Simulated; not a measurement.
O in its lowest state found on the top face of a (101) slab of WC (P-6m2 (No. 187)), 8 planes, outer planes C (top) and W (bottom); 1 a cell of 10.96 Å², its atoms last:

```
CELL_PARAMETERS angstrom
2.89841 0.00000 0.00000
-1.44921 3.78100 0.00000
0.00000 0.00000 24.94437
ATOMIC_POSITIONS crystal
W 0.72036 0.44073 0.34076
C 0.00709 0.01418 0.35330
W 0.44073 0.88145 0.41601
C 0.72745 0.45490 0.42855
W 0.15925 0.31864 0.49093
C 0.44247 0.88500 0.50305
W 0.89213 0.78427 0.56554
C 0.20230 0.40311 0.58029
O 0.07635 0.14894 0.61947
```

Computed with DFT PBEsol, scalar-relativistic, plane waves, PAW. Plane waves to 420 eV, a k mesh through Γ of 11×8×1 on the computed 9-atom cell and Gaussian smearing (0.10 eV); no spin polarisation. The cell repeats along c with a dipole correction in the vacuum.

The clean top face has a work function of 4.55 eV. Adsorption changes the slab's dipole along +c by Δp = -0.0548 e·Å a cell (-0.26 D an adsorbate).

(1) What change of work function does the Helmholtz equation give?

(2) How does that compare with the calculation?

(3) What does the sign say about the electrons?

Spin-orbit coupling is left out, which matters for the bands of heavy elements. Spin polarisation was left out, and a magnetic state may lie lower.

Results:

(1) A sheet of dipoles makes a step in an electron's potential energy of −e·Δp/(ε0·A), and e/ε0 = 180.95 eV·Å for Δp in e·Å: −180.95 × (-0.0548)/10.96 = +0.90 eV. This is the change of φ(top) − φ(bottom). If the bottom face is unmoved, φ(top) becomes 5.45 eV.

(2) φ(top) changes by +0.90 eV and φ(bottom) by -0.01 eV, so their difference changes by +0.91 eV. The bottom face hardly moves.

(3) The change of dipole points into the surface (negative end outward), so the work function rises. Electrons gather on the vacuum side. Δp also holds the adsorbate's own dipole and the moves of the surface atoms, so it isn't a charge transfer alone.

Wall-clock times, where recorded: PBEsol cell relaxation (2 atoms), 13 s on one thread; PBEsol single point, 2.3 min on 4 threads; PBEsol relaxation (4 runs, 8 to 9 atoms), 2.3 to 3.2 min each on 2 threads. They ran on various AMD EPYC, Arm Neoverse and Intel Xeon processors (where recorded). Launch command of the longest: `dft run input.yaml --threads 2 --pin off --max-ram 5120MiB --backend cpu --events-out ev --progress --plain --runs-dir out`. Each time covers all that its run computed. Some hosts were shared, and the program was a development build.
